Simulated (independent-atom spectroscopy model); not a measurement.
## Na₄TiO₄: X-ray fluorescence

Material: Na₄TiO₄, density 2.717 g/cm³ (from a DFT-relaxed cell). Calculated with the Sherman equation for a thick sample under monochromatic light: primary fluorescence only, ideal detector. Only a fixed set of main lines is modelled (Kα, Kβ; from Sc Lℓ, Lη, Lα, Lβ1-4,6,15, Lγ1-3; from Gd Mα and Mβ, which are rough), and Siegbahn partners within 80 eV are merged at their weighted mean. Lines under 1 keV or 0.3 % are left out.

Conditions: 20.216 keV photons, incidence 30°, take-off 60° from the surface.

```
energy (keV)  assignment  relative intensity  depth (μm)
       4.509    Ti Kα1,2               100.0          25
       4.932    Ti Kβ1,3                16.5          32
```

The depth is the 1/e sampling depth of each line in this geometry.

No peak is listed for Na, O: its lines are not excited, lie outside the range or fall under the cut.
